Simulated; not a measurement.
# InAs (F-43m) in the unnamed code: further runs

Aim: see how the results for InAs move with the level of theory and the settings. Levels: HSE06, HSE03, PBE0, B3LYP. Tasks: single point, relaxation of cell and atoms.

Everything below comes from runs of the unnamed code. Logs are shortened: lines on timing, memory, paths and dates and some standing lists are left out, and cuts for length are marked.

### Step 1. The structure

Symmetry: F-43m, No. 216, cubic system. Conventional cell: a = 6.036 Å, b = 6.036 Å, c = 6.036 Å, α = 90.00°, β = 90.00°, γ = 90.00°. Around In (site symmetry -43m) lie 4 As at 2.61 Å. As (site symmetry -43m) has 4 In at 2.61 Å as nearest neighbours.

### Step 2. Single point, HSE06, spin-orbit coupling, no magnetisation

File input.yaml:

```yaml
crystal:
  lattice:
    - [0.0, 3.018, 3.018]
    - [3.018, 0.0, 3.018]
    - [3.018, 3.018, 0.0]
  atoms:
    - { symbol: In, position: [0.0, 0.0, 0.0] }
    - { symbol: As, position: [0.75, 0.75, 0.75] }
hamiltonian:
  xc: hse06
  pseudopotentials: { kind: paw_fr }
magnetization:
  noncollinear: true
  spin_orbit: true
kpoints:
  mp_grid: { grid: [4, 4, 4] }
scf:
  occupations: { method: fermi_dirac, width: 0.05 }
output:
  forces: true
  stress: true
  eigenvalues: true
```

Potentials or basis: unnamed-code PAW.

On the command line:

```sh
> dft run input.yaml --threads 2 --pin off --max-ram 5632MiB --backend cpu --events-out ev --progress --plain --runs-dir out
```

Log:

```text
Warning: output.stress: scf.convergence.dr2_threshold = 1e-7 eV (the SCF's general default) is looser than the 2e-10 eV advised for a printed stress (1e-10 eV for each atom of the cell: 2). What an SCF threshold leaves in a stress goes as its square root, and in the free energy as the threshold itself, and one threshold admits the most on a small cell: of the crystals measured, under no hybrid functional and no lock of the moments, on runs that ended without the residual-converged pass, on stresses that held no estimate of that error, the worst erred by over 100 MPa in a component at 1e-7 eV an atom and by under 5 at 1e-10. Set scf.convergence.dr2_threshold to 2e-10 eV or tighter. The threshold is an SCF's pass mark: one that does not reach it within its budget of iterations ends unconverged, or closes short of it on a stop that the run arms, and scf.convergence.dr2_threshold's page says what that costs each kind of run
Warning: output.stress: scf.exx.energy_threshold = 1e-6 eV is looser than the 2e-8 eV advised for a stress under a hybrid functional (1e-8 eV for each atom of the cell: 2). Every SCF of the exchange loop can meet its threshold on dr2 while the loop round them stops early: no threshold on dr2 bounds what that leaves in the stress. Set scf.exx.energy_threshold to 2e-8 eV or tighter. The threshold is the loop's pass mark: a loop that does not reach it within its budget of cycles ends unconverged, and scf.exx.energy_threshold's page has the law
Warning: RAYON_NUM_THREADS=2 ignored (pool sized by the plan → 2); use --threads N
Engine: dft, x86_64-unknown-linux-gnu
Pseudopotentials: kind: paw_fr
Pseudopotential: In, paw_fr, valence charge 13, recommended cutoff 420 eV (normal), In.paw#standard-fr
Pseudopotential: As, paw_fr, valence charge 15, recommended cutoff 420 eV (normal), As.paw#standard-fr
Functional definition: HSE06
  parameter a = 0.25
  parameter omega = 0.11/bohr
  exchange = pbe_x - a*pbe_x_sr(omega) + a*exact_x_sr(omega)
  correlation = pbe_c
non-collinear run that drives no moment, with spin-orbit: no starting moment large enough to seed its density (crystal.atoms[].spin), no starting occupations that ask for one, no magnetisation constraint and no magnetic field, so the semilocal B_xc is pinned to zero
Crystal: 2 atoms, lattice volume = 54.978 Å³
Basis set: ecut = 420 eV, 1067 PW (Γ), exchange–correlation on 60×60×60 points (8 copies of the dense FFT grid, shifted against one another)
Bands: 36, of which v1, the nominal top of the filled ones, is band 28 counted from 1 (27 counted from 0)
Symmetry: 24 space group operations + 24 with time reversal
Magnetic group: BNS 216.75 (UNI 1577), of the structure as read, at distance tolerance 3.8e-5 Å
k-points: 8 of 64 (time reversal used)
Projection manifold: j_resolved (fully-relativistic pseudo-atomic orbitals)
Non-local potential: In, projectors of the file, l = 0: 2, l = 1: 4, l = 2: 4, l = 3: 4
Non-local potential: As, projectors of the file, l = 0: 2, l = 1: 4, l = 2: 6, l = 3: 2
PAW form: soft (Blöchl's): semilocal exchange-correlation on the pseudo side does not see the compensation charge
PAW frozen core: In, regenerated for the run's functional, and the local potential with it (the file was generated under x = pbe(κ = 0.804, μ = 0.2195149727645171), c = pbe(β = 0.06672455060314922))
PAW frozen core: As, regenerated for the run's functional, and the local potential with it (the file was generated under x = pbe(κ = 0.804, μ = 0.2195149727645171), c = pbe(β = 0.06672455060314922))
PAW one-centre angular grid: In, 590 points (default); XC on 96 Gauss nodes
PAW one-centre angular grid: As, 590 points (default); XC on 187 of its mesh's 2695 points in the sphere
Initial density: superposition of atomic densities (chi_scale 0.1, normalization cell, long waves kept (reshape's long-wave potential 0.00 eV rms))
Initial wavefunctions: pseudopotential atomic-orbital guess
Functional: x = pbe(κ = 0.804, μ = 0.2195149727645171), c = pbe(β = 0.06672455060314922), warm-up for x = pbe(κ = 0.804, μ = 0.2195149727645171) + 0.25 (exact − pbe) at short range (hse, ω = 0.20786987370883472 Å⁻¹), c = pbe(β = 0.06672455060314922); HSE06 as pw.x's `hse` composes it (authors' and Libxc's form: `xc: wpbeh`)
SCF iter   1: F=—  HF=-10456.372345 eV  |F-HF|=—  |Δ(HF+E_count)|=         —  Δρ=3.06e-2  dr2=4.21e-1  dr2_m=0.00e0 (ungated)  ethr=1.00e-1  |M|=0.00e0 ∫|m|=0.00e0 μB  |m|>n=0.0e0 m-floor=0.0e0 τ_xc=0.0e0  β_m=0.30  ⟨swp⟩=4.8  Hψ=1022  notcnv=0
preconditioner: auto → none  [insulator: Δε(μ)=0.956 eV  Ē_g=14.786 eV  σ=0.050 eV  W_gap=0.50  n_scr=14 (ndim 8)  ℏωp=21.2 eV  f_vac=0.006  D(μ)=0.32/eV (n_scr^D=0)]
SCF iter   2: F=—  HF=-10456.353608 eV  |F-HF|=—  |Δ(HF+E_count)|=   1.87e-2  Δρ=2.04e-2  dr2=1.78e-1  dr2_m=0.00e0 (ungated)  ethr=1.51e-3  |M|=0.00e0 ∫|m|=0.00e0 μB  |m|>n=0.0e0 m-floor=0.0e0 τ_xc=0.0e0  β_m=0.58  ⟨swp⟩=3.9  Hψ=687  notcnv=0
iter 3 solved again at ethr=3.79e-6 eV; its pass at ethr=6.36e-4 eV (dr2=1.06e-3 eV) is discarded
[... 22 lines left out ...]
SCF 2 stopped early in 5 iterations: F = -10456.860429 eV  dr2 = 6.28e-6
hybrid outer 1: dexx = +1.226e-2 eV, tail = 8.36e-5 eV
Projection manifold: j_resolved (fully-relativistic pseudo-atomic orbitals)
Exchange kernel: α = 0.2500, screened, ω = 0.2079 Å⁻¹, Wigner–Seitz truncation, v(0) = 1034.5971 eV·Å³, q-mesh 4×4×4, nearest image of the exchange supercell L = 17.07 Å, pair-density grid 18×18×18, without the augmentation charges, whose exchange is taken in its separable form by FFT convolution over the k-point mesh (sized by the pseudopotential files, 24×24×24 at the most), smooth part of the exact exchange by density-matrix convolution
Frozen-core exchange: fock
SCF iter   1: F=—  HF=-10456.860650 eV  |F-HF|=—  |Δ(HF+E_count)|=         —  Δρ=6.65e-5  dr2=1.21e-6  dr2_m=0.00e0 (ungated)  ethr=1.49e-6  |M|=0.00e0 ∫|m|=0.00e0 μB  |m|>n=0.0e0 m-floor=0.0e0 τ_xc=0.0e0  β_m=0.30  ⟨swp⟩=4.6  Hψ=668  notcnv=0
preconditioner: auto → none  [insulator: Δε(μ)=0.491 eV  Ē_g=16.689 eV  σ=0.050 eV  W_gap=0.98  n_scr=14 (ndim 8)  ℏωp=21.2 eV  f_vac=0.105  D(μ)=0.01/eV (n_scr^D=0)]
SCF iter   2: F=—  HF=-10456.860651 eV  |F-HF|=—  |Δ(HF+E_count)|=   9.78e-7  Δρ=5.59e-5  dr2=9.08e-7  dr2_m=0.00e0 (ungated)  ethr=3.83e-9  |M|=0.00e0 ∫|m|=0.00e0 μB  |m|>n=0.0e0 m-floor=0.0e0 τ_xc=0.0e0  β_m=0.49  ⟨swp⟩=4.2  Hψ=967  notcnv=0
SCF iter   3: F=—  HF=-10456.860650 eV  |F-HF|=—  |Δ(HF+E_count)|=   3.21e-7  Δρ=1.68e-5  dr2=7.30e-8  dr2_m=0.00e0 (ungated)  ethr=3.20e-9  |M|=0.00e0 ∫|m|=0.00e0 μB  |m|>n=0.0e0 m-floor=0.0e0 τ_xc=0.0e0  β_m=0.54  ⟨swp⟩=3.5  Hψ=609  notcnv=0  defer=2
SCF iter   4: F=—  HF=-10456.860650 eV  |F-HF|=—  |Δ(HF+E_count)|=   2.12e-8  Δρ=5.52e-6  dr2=1.45e-8  dr2_m=0.00e0 (ungated)  ethr=2.24e-10  |M|=0.00e0 ∫|m|=0.00e0 μB  |m|>n=0.0e0 m-floor=0.0e0 τ_xc=0.0e0  β_m=0.68  ⟨swp⟩=4.2  Hψ=746  notcnv=0  defer=4
SCF iter   5: F=-10456.860650 eV  HF=-10456.860650 eV  |F-HF|=1.42e-10  |Δ(HF+E_count)|=   1.60e-9  Δρ=1.72e-6  dr2=6.73e-10  dr2_m=0.00e0 (ungated)  ethr=5.07e-11  |M|=0.00e0 ∫|m|=0.00e0 μB  |m|>n=0.0e0 m-floor=0.0e0 τ_xc=0.0e0  ⟨swp⟩=3.5  Hψ=641  notcnv=0  defer=4
SCF 3 converged in 5 iterations: F = -10456.860650 eV  dr2 = 6.73e-10
  Residual-converged pass: ⟨swp⟩=3.0  Hψ=603  notcnv=0  max |occ|·‖R‖ = 2.3e-6 eV (tolerance 2.4e-6 eV)  dr2=5.88e-10  dr2_m=0.00e0 (ungated)  dr2_onsite=3.95e-10  max |Δocc| = 2.1e-13
hybrid outer 2: dexx = +8.380e-7 eV, tail = 1.58e-8 eV, Δε = 7.10e-3 eV (about 2.01e-4 eV left of the loop's levels)
hybrid SCF converged: 2 outer / 10 inner (+9 warm-up), last move |dexx| = 8.38e-7 eV, tail = 1.58e-8 eV
Magnetization: |M| = 0.0000 μB,  M = (+0.0000, +0.0000, +0.0000) μB
Absolute magnetization: 0.0000 μB (∫|m|)
  site 0: m = (+0.0000, +0.0000, +0.0000) μB, |m| = 0.0000 μB  (R = 1.08 Å)
  site 1: m = (+0.0000, +0.0000, +0.0000) μB, |m| = 0.0000 μB  (R = 1.08 Å)
Free energy (F): -10456.860650 eV
Frozen-core exchange: fock
Harris-Foulkes:  -10456.860650 eV  (|F-HF|=1.42e-10)
Internal energy: -10456.860460 eV  (E = F + TS)
E sigma→0 (E₀):  -10456.860555 eV
Entropy (-TS):   -0.000190 eV (-0.095 meV/atom)
Fermi energy:    7.934020 eV
--- Per-component energies (eV) ---
  E_band       = -375.162646
  E_kinetic    = 347.129772
  E_local      = -3270.690036  (includes V_loc(G=0)·N_el)
  E_nonlocal   = -303.058518
  E_hartree    = 1586.648150
  E_xc         = -234.842151
  E_vxc        = -142.943672  (∫ρ·V_xc dr)
  E_exx        = -93.653892  (= α·E_x^exact, valence–valence)
  E_paw        = -5960.349964  (= ΣΔE_a)
  E_vpaw       = 8.410732  (= ΣTr[D̂ρ^β])
  E_aug_tail   = 0.000036  (compensation charges beyond the density's cutoff)
  E_ewald      = -2527.799418
  E_core_change = -0.244431  (= ΣΔE_core)
  E_smearing   = -0.000190  (= −TS)
  E_closure    = -0.000007  (closes the sum)
  Σ components = -10456.860650   (vs F -10456.860650, Δ=0.00e0)
--- Forces (eV/Å), atoms counted from 1 ---
  atom   1  In    -0.00000000     0.00000000     0.00000000
  atom   2  As     0.00000000    -0.00000000     0.00000000
  max |Σ_I F_I| component: 3.16e-16 eV/Å
--- Stress (GPa, compression-positive) ---
        2.366763       0.000000      -0.000000
        0.000000       2.366763       0.000000
       -0.000000       0.000000       2.366763
  P = ⅓ Tr σ = 2.3668 GPa (23.668 kbar)
--- Band table (eV; the first three rows and the last of 8) ---
  k-point 0: bands = ["-31.2353", "-31.2353", "-31.2353", "-31.2353", "-30.4930", "-30.4930", "-30.4874", "-30.4874", "-30.4874", "-30.4874", "-9.1215", "-9.1215", "-9.1215", "-9.1215", "-8.3053", "-8.3053", "-8.2111", "-8.2111", "-8.2111", "-8.2111", "-5.4902", "-5.4902", "7.2848", "7.2848", "7.6707", "7.6707", "7.6707", "7.6707", "8.1624", "8.1624", "11.8896", "11.8896", "12.3627", "12.3627", "12.3627", "12.3627"]
  k-point 1: bands = ["-31.2353", "-31.2352", "-31.2352", "-31.2352", "-30.4930", "-30.4930", "-30.4874", "-30.4874", "-30.4874", "-30.4873", "-9.1327", "-9.1327", "-9.1224", "-9.1118", "-8.3126", "-8.3126", "-8.2326", "-8.2326", "-8.2010", "-8.1884", "-4.8245", "-4.8245", "3.6296", "3.6296", "6.7858", "6.7858", "7.0499", "7.0624", "9.5382", "9.5382", "12.8320", "12.8320", "13.1036", "13.1072", "13.6032", "13.6032"]
  k-point 2: bands = ["-31.2352", "-31.2352", "-31.2352", "-31.2352", "-30.4929", "-30.4929", "-30.4874", "-30.4874", "-30.4872", "-30.4872", "-9.1462", "-9.1462", "-9.1133", "-9.1133", "-8.3170", "-8.3170", "-8.2489", "-8.2489", "-8.1774", "-8.1774", "-3.8534", "-3.8534", "1.2594", "1.2594", "6.3180", "6.3180", "6.5962", "6.5962", "9.2316", "9.2316", "12.9088", "12.9088", "13.0841", "13.0841", "15.2647", "15.2647"]
  k-point 7: bands = ["-31.2352", "-31.2352", "-31.2352", "-31.2350", "-30.4928", "-30.4928", "-30.4874", "-30.4872", "-30.4872", "-30.4872", "-9.2080", "-9.1414", "-9.0876", "-9.0746", "-8.4103", "-8.2582", "-8.2354", "-8.2137", "-8.1869", "-8.1809", "-3.1848", "-3.1814", "1.3368", "1.4034", "4.2553", "4.3507", "4.3689", "4.4962", "12.4999", "12.5406", "12.6857", "12.8010", "13.3110", "13.5626", "14.3830", "14.4169"]
```

Wall time 2.1 min (2 threads of Intel Xeon at 2.70GHz, shared host); peak memory 1.2 GiB.

What came out:

| Item | Value |
| --- | --- |
| Free energy | -10456.8607 eV |
| Pressure | 2.4 GPa |
| Band gap on the k mesh | 0.49 eV, direct |

Caveat: the k mesh is coarse (spacing up to 0.45 Å⁻¹), so the values aren't converged, least of all with exact exchange; the PAW data sets come from PBE, with cores solved anew for the run's functional, which leaves a small shift of forces and pressure; the thresholds are loose for stress.

(Continued in part 2 of 3.)
